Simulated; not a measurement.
InOF: the gap from level to level

A database entry relaxed whole under r2SCAN at zero pressure (Fddd, No. 70):

```yaml
crystal:
  lattice:
    - [0.00000, 4.19838, 5.11213]
    - [3.53032, 0.00000, 5.11213]
    - [3.53032, 4.19838, 0.00000]
  atoms:
    - { symbol: In, position: [0.54962, 0.95038, 0.54962] }
    - { symbol: In, position: [0.95038, 0.54962, 0.95038] }
    - { symbol: In, position: [0.70038, 0.29962, 0.70038] }
    - { symbol: In, position: [0.29962, 0.70038, 0.29962] }
    - { symbol: O, position: [0.61345, 0.61345, 0.88655] }
    - { symbol: O, position: [0.88655, 0.88655, 0.61345] }
    - { symbol: O, position: [0.63655, 0.63655, 0.36345] }
    - { symbol: O, position: [0.36345, 0.36345, 0.63655] }
    - { symbol: F, position: [0.62500, 0.12500, 0.12500] }
    - { symbol: F, position: [0.12500, 0.12500, 0.12500] }
    - { symbol: F, position: [0.12500, 0.12500, 0.62500] }
    - { symbol: F, position: [0.12500, 0.62500, 0.12500] }
```

Its volume is 12.63 Å³ an atom, +1.2 % against the entry's 12.48, a cell as deposited in COD (1973).

Single points on this cell with plane-wave PAW DFT (r2SCAN 500 eV, hybrids 420 eV; fermi-dirac occupations of width 0.020 eV; no moments): r2SCAN on a 6×6×6 Γ-centred mesh; r2SCAN with spin-orbit coupling on a 4×4×4 Γ-centred mesh; HSE06 on a 2×2×2 Γ-centred mesh; PBE0 on a 2×2×2 Γ-centred mesh.

Question: How do gap, pressure and charges move from level to level?

Answer: The runs give:

| level | gap (eV), or kind | pressure (GPa) | Bader charge of In (e) | Bader charge of O (e) | Bader charge of F (e) |
| --- | --- | --- | --- | --- | --- |
| r2SCAN | 2.14 | 0.0 | +2.06 | -1.27 | -0.79 |
| r2SCAN with spin-orbit coupling | 2.14 | 0.0 | +2.06 | -1.27 | -0.79 |
| HSE06 | 3.13 | -0.3 | +2.08 | -1.28 | -0.80 |
| PBE0 | 3.86 | -0.4 | +2.08 | -1.28 | -0.80 |

Under r2SCAN the gap is 2.14 eV, over mesh and band path. HSE06 moves it by +0.99 eV and PBE0 by +1.72 eV; PBE0 keeps its exact exchange at long range, which widens the gap over HSE06's by 0.74 eV on their common mesh. Spin-orbit coupling moves the r2SCAN gap by +0.00 eV.

Caveats: the relaxation kept the start's symmetry; HSE06 is read on its mesh and at the zone's corners, PBE0 on its mesh alone; hybrid pressures are good to a few tenths of a GPa; pressure is positive in compression.

Time and hardware: 5 timed runs behind this (inputs of 12 atoms) took 46 s to 3.6 min of wall time each (median 79 s), on 4 threads of Intel Xeon Platinum 8259CL (Skylake/Cascade Lake). Launch command: `dft run input.yaml --threads 4 --pin off --max-ram 10240MiB --backend cpu --events-out ev --progress --plain --runs-dir out`. The hosts were shared with other jobs. The program was a development build.
